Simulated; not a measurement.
## Which way does MgS + BeTe ⇌ MgTe + BeS run?

Plane-wave DFT with scalar-relativistic PAW potentials, cutoff 420 eV, Γ-centred meshes chosen by cell and gap, Gaussian smearing with energies taken to zero width. Every cell was relaxed (cell and atoms) in a run of its own, within the symmetry of its start. Functional: PBEsol.

Total energies hold large constants for each element; a whole number of eV per atom of each element is taken off below, which cancels in a balanced reaction.

| compound | lowest structure computed | structures tried | V (Å³/atom) | gap on mesh (eV) | E (eV per formula unit, common shift removed) |
| --- | --- | --- | --- | --- | --- |
| MgS | Fm-3m | 4 | 17.39 | 2.73 | -2.9177 |
| BeTe | F-43m | 3 | 22.02 | 1.84 | -0.5653 |
| MgTe | P6_3/mmc | 4 | 25.79 | 0.83 | -1.2477 |
| BeS | F-43m | 3 | 14.15 | 2.91 | -2.4439 |

Question: Work out the reaction energy at 0 K.

Answer: ΔE = E(MgTe) + E(BeS) − E(MgS) − E(BeTe) = -0.209 eV, or -20 kJ per mole of reaction (-52 meV/atom). The right side is lower: Mg takes Te and Be takes S. Pauling's electronegativities (Mg 1.31, Be 1.57; S 2.58, Te 2.1) would pair Mg with S, the most ionic bond; the result goes the other way, so matching of sizes, lattice energies or covalent bonding outweigh it. All four are computed as solids; where they are solids at ordinary conditions entropy changes little. A lower structure that wasn't tried would shift the value, and mixed crystals may lie lower than either side. This functional puts MgTe lowest in P6_3/mmc, which isn't its usual phase at room temperature.

Spin-orbit coupling is left out, which matters for the bands of heavy elements.

Cost: 4 timed runs behind this (PBEsol cell relaxation; inputs of 2 to 4 atoms) took 1.3 to 18 s of wall time each, on 1 to 4 threads of various Arm Neoverse and Intel Xeon processors. Launch command of the longest: `dft run input.yaml --threads 1 --pin off --max-ram 2560MiB --backend cpu --events-out ev --progress --plain --runs-dir out`. The hosts were shared, so the times are rough. The program was a development build.
